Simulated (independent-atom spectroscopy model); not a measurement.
## AlWO₄: photoelectron survey

Material: AlWO₄, density 7.778 g/cm³ (from a cell in the Crystallography Open Database). Peak areas are calculated for a homogeneous solid (computed cross sections, dipole angular factors, TPP-2M paths, tabulated binding energies of the elements, no chemical shifts). The TPP-2M gap parameter is set to 0, which shortens the paths if the solid is an insulator. Listed are full shells bound by more than 14 eV, with kinetic energy above 150 eV and area above 1 % of the strongest (a doublet is listed only if both partners pass the cuts on binding and kinetic energy, and then whole if its stronger partner passes 1 %); Auger lines and the 2s levels of N, O and F are left out, and shallow levels are bands in real solids.

Conditions: photon energy 1253.6 eV, 54.7° between source and analyser.

Peaks as binding energy (eV) (assignment, relative intensity): 31.4 (W 4f7/2, 73.8), 33.6 (W 4f5/2, 57.9), 36.8 (W 5p3/2, 8.4), 45.3 (W 5p1/2, 3.6), 72.6 (Al 2p, 7.2), 75.6 (W 5s, 3.9), 117.8 (Al 2s, 8.4), 243.5 (W 4d5/2, 90.2), 255.9 (W 4d3/2, 61.1), 423.6 (W 4p3/2, 39.9), 490.4 (W 4p1/2, 14.3), 532.0 (O 1s, 100.0), 594.1 (W 4s, 11.8).

Q: How do the shares of the listed intensity compare with the atomic fractions?

A: W: 75.9 % of the intensity, 16.7 % of the atoms; O: 20.8 % of the intensity, 66.7 % of the atoms; Al: 3.3 % of the intensity, 16.7 % of the atoms. Subshell cross sections and mean free paths differ from peak to peak.
